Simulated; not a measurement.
# What moves the pressure of GaIr?

```xyz
2
Lattice="3.0285 0.0000 0.0000 0.0000 3.0285 0.0000 0.0000 0.0000 3.0285" Properties=species:S:1:pos:R:3 pbc="T T T"
Ga    0.0000    0.0000    0.0000
Ir    1.5143    1.5143    1.5143
```

Atoms are numbered in the order listed.

Structure from Materials Project entry mp-11388 (possibly hypothetical), not relaxed further.

These are results of DFT, PBEsol, all-electron LAPW, scalar-relativistic, not measurements.

Settings: a Γ-centred 12×12×12 k mesh, Fermi–Dirac smearing of 0.08 eV, basis error target 1 meV/atom, no spin polarisation.

Spin–orbit coupling is off unless a change turns it on.

In this reference run the pressure is -2.0 GPa (positive in compression). Each change below is made alone, on the same k mesh, with fractional coordinates held unless an atom is moved; x, y and z are the Cartesian axes.

(1) One change shifts the pressure by -6.4 GPa. Which?
A. functional r2scan
B. no relativity
C. functional pbe
D. spin-orbit coupling on
E. functional lda
F. volume scaled by 1.03

Answers

(1) F. The others give: spin-orbit coupling on, +0.3 GPa; functional r2scan, +1.4 GPa; no relativity, +15.8 GPa; functional pbe, +8.5 GPa; functional lda, -5.1 GPa.

Time and hardware: 7 timed runs behind this (inputs of 2 atoms) needed 21 s to 3.2 min of wall time each (median 24 s), on one thread of Arm Neoverse V1 (where recorded). Launch command: `dft run input.yaml --threads 1 --pin off --max-ram 2048MiB --backend cpu --events-out ev --progress --plain --runs-dir out`. Some hosts were shared, and the program was a development build.
